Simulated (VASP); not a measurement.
# SiRu (Pm-3m) in VASP: notebook

The runs below take SiRu through single point, with PBE.

Everything below comes from runs of VASP 6.6.1. Logs are shortened: lines on timing, memory, paths and dates and some standing lists are left out, and cuts for length are marked.

### 1 The structure

The structure is cubic, space group Pm-3m (No. 221). Conventional cell: a = 2.916 Å, b = 2.916 Å, c = 2.916 Å, α = 90.00°, β = 90.00°, γ = 90.00°. Ru (site symmetry m-3m) has 8 Si at 2.53 Å as nearest neighbours. Si (site symmetry m-3m) has 8 Ru at 2.53 Å as nearest neighbours.

The cell comes from a database or a generator and needn't be the stable form of this composition.

### 2 Single point, PBE

File INCAR:

```
PREC     = Accurate       # precision mode
ENCUT    = 400            # plane-wave cutoff, eV
EDIFF    = 0.01           # SCF threshold, eV
ISMEAR   = 1              # smearing method
SIGMA    = 0.15           # smearing width, eV
LREAL    = False          # projectors in reciprocal space
LASPH    = True           # aspherical terms in the spheres
NELM     = 100            # most SCF steps
ALGO     = Normal         # electronic algorithm
ISIF     = 2              # what is computed and relaxed
LWAVE    = False          # write WAVECAR
LCHARG   = False          # write CHGCAR
GGA      = PE             # functional
NBANDS   = 16             # bands
ADDGRID  = False
```

File KPOINTS:

```
regular mesh
0
Gamma
  12 12 12
```

File POSCAR:

```
SiRu
1.0
    2.9161240700      0.0000000000      0.0000000000
    0.0000000000      2.9161240700      0.0000000000
    0.0000000000      0.0000000000      2.9161240700
Ru Si
1 1
Direct
    0.0000000000      0.0000000000      0.0000000000
    0.5000000000      0.5000000000      0.5000000000
```

Potentials or basis: VASP PAW PBE potentials, release 64 (Ru_pv, Si).

Launch:

```bash
cat potpaw_PBE.64/Ru_pv/POTCAR potpaw_PBE.64/Si/POTCAR > POTCAR
mpirun -np 1 vasp_std > vasp.out
```

OUTCAR:

```text
PREC = Accurate
   ENCUT = 400
   EDIFF = 0.01
   ISMEAR = 1
   LREAL = False
   LASPH = True
   NELM = 100
   ISIF = 2
   GGA = PE

 Found     84 irreducible k-points:

 Following reciprocal coordinates:
            Coordinates               Weight
  0.000000  0.000000  0.000000      1.000000
  0.083333  0.000000  0.000000      6.000000
  0.166667  0.000000  0.000000      6.000000
  0.250000  0.000000  0.000000      6.000000
  0.333333  0.000000  0.000000      6.000000
  0.416667  0.000000  0.000000      6.000000
   k-points           NKPTS =     84   k-points in BZ     NKDIM =     84   number of bands    NBANDS=     16
   number of dos      NEDOS =    301   number of ions     NIONS =      2
   total plane-waves  NPLWV =   8000
   dimension x,y,z NGX =    20 NGY =   20 NGZ =   20
   dimension x,y,z NGXF=    40 NGYF=   40 NGZF=   40
   ions per type =               1   1
   NGX,Y,Z   is equivalent  to a cutoff of  11.40, 11.40, 11.40 a.u.
   NGXF,Y,Z  is equivalent  to a cutoff of  22.80, 22.80, 22.80 a.u.
 SYSTEM =  unknown system
   PREC   = accura    normal or accurate (medium, high low for compatibility)
   ISTART =      0    job   : 0-new  1-cont  2-samecut
   ICHARG =      2    charge: 1-file 2-atom 10-const
   ISPIN  =      1    spin polarized calculation?
   LNONCOLLINEAR =      F non collinear calculations
   LSORBIT =      F    spin-orbit coupling
   LASPH  =      T    aspherical Exc in radial PAW
   ENCUT  =  400.0 eV  29.40 Ry    5.42 a.u.   4.76  4.76  4.76*2*pi/ulx,y,z
   NELM   =    100;   NELMIN=  2; NELMDL= -5     # of ELM steps
   EDIFF  = 0.1E-01   stopping-criterion for ELM
   LREAL  =      F    real-space projection
   EDIFFG = 0.1E+00   stopping-criterion for IOM
   NSW    =      0    number of steps for IOM
   IBRION =     -1    ionic relax: 0-MD 1-quasi-New 2-CG
   NFREE  =      0    steps in history (QN), initial steepest desc. (CG)
   ISIF   =      2    stress and relaxation
   ISYM   =      2    0-nonsym 1-usesym 2-fastsym
   POTIM  = 0.5000    time-step for ionic-motion
   TEBEG  =    0.0;   TEEND  =   0.0 temperature during run
   PSTRESS=    0.0 pullay stress
   NELECT =      18.0000    total number of electrons
   NUPDOWN=      -1.0000    fix difference up-down
   EMIN   =  10.00;   EMAX   =-10.00  energy-range for DOS
   EFERMI =   0.00;   METHOD = LEGACY
   ISMEAR =     1;   SIGMA  =   0.15  broadening in eV -4-tet -1-fermi 0-gaus
   EFERMI_NEDOS =   21; number of points for ismear=-14 and -15
   IALGO  =     38    algorithm
   IMIX   =      4    mixing-type and parameters
     AMIX     =   0.40;   BMIX     =  1.00
     AMIX_MAG =   1.60;   BMIX_MAG =  1.00
  volume/ion in A,a.u.               =      12.40        83.67
  Fermi-wavevector in a.u.,A,eV,Ry     =   1.471272  2.780301 29.451737  2.164642
  Thomas-Fermi vector in A             =   2.586428
   LORBIT       =      0    0 simple, 1 ext, 2 COOP (PROOUT), +10 PAW based schemes
   GGA     = PE    functional components
   LHFCALC =     F    Hartree Fock is set to
   AEXX    =    0.0000 exact exchange contribution
   IVDW    =     0    specifies the selected vdW correction
   LEPSILON=     F    determine dielectric tensor
   LRPA    =     F    only Hartree local field effects (RPA)
 non-spin polarized calculation
 Methfessel and Paxton  Order N= 1 SIGMA  =   0.15
  energy-cutoff  :      400.00
  volume of cell :       24.80
 maximum number of plane-waves:       468
 NGX is ok and might be reduce to    20
   NGX =  9   NGY =  9   NGZ =  9

 number of electron      18.0000012 magnetization

 Free energy of the ion-electron system (eV)
  ---------------------------------------------------
  ext. energy  EPLUGINS =         0.00000000
  ---------------------------------------------------
  free energy    TOTEN  =       -15.89380794 eV

  energy without entropy =      -15.89322596  energy(sigma->0) =      -15.89361394

 E-fermi :  13.4840     XC(G=0): -13.2469

 val. band max:       13.4750019410   @ k =   0.5000   0.4167   0.2500
 cond. band min:      13.5782964034   @ k =   0.5000   0.4167   0.2500
 fundamental gap:      0.1032944624
 Fermi energy:        13.4839653563

 k-point     1 :       0.0000    0.0000    0.0000
  band No.  band energies     occupation
      1     -29.4176      2.00000
      2     -29.4176      2.00000
      3     -29.4176      2.00000
      4       0.2285      2.00000
      5       8.3155      2.00000
      6       8.3155      2.00000
[... 8 lines left out ...]
     15      24.4346      0.00000
     16      25.0127      0.00000

 k-point     2 :       0.0833    0.0000    0.0000
  band No.  band energies     occupation
      1     -29.4367      2.00000
      2     -29.4159      2.00000
      3     -29.4159      2.00000
      4       0.3646      2.00000
      5       8.3259      2.00000
      6       8.3716      2.00000
[... 8 lines left out ...]
     15      24.4384      0.00000
     16      25.4812      0.00000

 k-point     3 :       0.1667    0.0000    0.0000
  band No.  band energies     occupation
      1     -29.4883      2.00000
      2     -29.4109      2.00000
      3     -29.4109      2.00000
      4       0.7653      2.00000
      5       8.2607      2.00000
      6       8.5309      2.00000
[... 8 lines left out ...]
     15      24.4424      0.00000
     16      27.0404      0.00000

 k-point     4 :       0.2500    0.0000    0.0000
  band No.  band energies     occupation
      1     -29.5586      2.00000
      2     -29.4046      2.00000
      3     -29.4046      2.00000
      4       1.4084      2.00000
      5       7.8732      2.00000
      6       8.7645      2.00000
[... 8 lines left out ...]
     15      24.4442      0.00000
     16      27.6122      0.00000

 k-point     5 :       0.3333    0.0000    0.0000
  band No.  band energies     occupation
      1     -29.6283      2.00000
      2     -29.3982      2.00000
      3     -29.3982      2.00000
      4       2.2587      2.00000
      5       7.0308      2.00000
      6       9.0204      2.00000
[... 8 lines left out ...]
     15      25.8474      0.00000
     16      25.8474      0.00000

 k-point     6 :       0.4167    0.0000    0.0000
  band No.  band energies     occupation
      1     -29.6792      2.00000
      2     -29.3936      2.00000
      3     -29.3936      2.00000
      4       3.2518      2.00000
      5       5.9248      2.00000
      6       9.2255      2.00000
[... 8 lines left out ...]
     15      24.1896      0.00000
     16      24.1896      0.00000

 [... further k-points ...]
[... 5 lines left out ...]
  --------------------------------------------------------------------------------------
  -------------------------------------------------------------------------------------
  Total        0.8203092      0.8203092      0.8203092     -0.0000000      0.0000000     -0.0000000
  in kB       52.9993049     52.9993049     52.9993049     -0.0000000      0.0000000     -0.0000000
  external PRESSURE =      52.9993049 kB  Pullay stress =       0.0000000 kB

 VOLUME and BASIS-vectors are now :
 -----------------------------------------------------------------------------
  energy-cutoff  :      400.00
  volume of cell :       24.80
      direct lattice vectors                 reciprocal lattice vectors
     2.916124070  0.000000000  0.000000000     0.342920938  0.000000000  0.000000000
     0.000000000  2.916124070  0.000000000     0.000000000  0.342920938  0.000000000
     0.000000000  0.000000000  2.916124070     0.000000000  0.000000000  0.342920938

 POSITION                                       TOTAL-FORCE (eV/Angst)
 -----------------------------------------------------------------------------------
      0.00000      0.00000      0.00000         0.000000      0.000000      0.000000
      1.45806      1.45806      1.45806         0.000000      0.000000      0.000000
 -----------------------------------------------------------------------------------
    total drift:                                0.000000      0.000000      0.000000

  FREE ENERGIE OF THE ION-ELECTRON SYSTEM (eV)
  ---------------------------------------------------
  free  energy   TOTEN  =       -15.8938079394 eV

  energy  without entropy=      -15.8932259558  energy(sigma->0) =      -15.89361394
```

It took 9.2 s on 1 thread of Intel Xeon 6975P-C (Granite Rapids), shared host; peak memory 0.14 GiB.

The run converged, but some of its settings lie outside the range that counts as converged, so its numbers aren't taken as properties of the crystal.

Results:

- Free energy: -15.8938 eV
- Pressure: 5.3 GPa
- Band gap on the k mesh: none (metal or under the smearing width)

### 3 Single point, PBE

INCAR, as its differences from that of step 2:

```diff
@@ -2,3 +2,3 @@
 ENCUT    = 400            # plane-wave cutoff, eV
-EDIFF    = 0.01           # SCF threshold, eV
+EDIFF    = 0.001          # SCF threshold, eV
 ISMEAR   = 1              # smearing method
```

KPOINTS is that of step 2.

POSCAR is that of step 2.

Potentials or basis: VASP PAW PBE potentials, release 64 (Ru_pv, Si).

Launch:

```bash
cat potpaw_PBE.64/Ru_pv/POTCAR potpaw_PBE.64/Si/POTCAR > POTCAR
mpirun -np 1 vasp_std > vasp.out
```

It took 7.6 s on 1 thread of Intel Xeon 6975P-C (Granite Rapids), shared host; peak memory 0.14 GiB.

These settings aren't checked as converged: the numbers below hold their error.

Results:

- Free energy: -15.8938 eV
- Pressure: 5.3 GPa
- Band gap on the k mesh: none (metal or under the smearing width)

### 4 The reference run

An earlier run on the cell as given: functional PBE; potentials or basis VASP PAW PBE potentials, release 64 (Ru_pv, Si); cutoff 520 eV; k mesh 9 × 9 × 9; occupations fermi-dirac, width 0.05 eV; no spin polarisation.

* Pressure: 5.7 GPa
* Band gap on the k mesh: none (metal or under the smearing width)
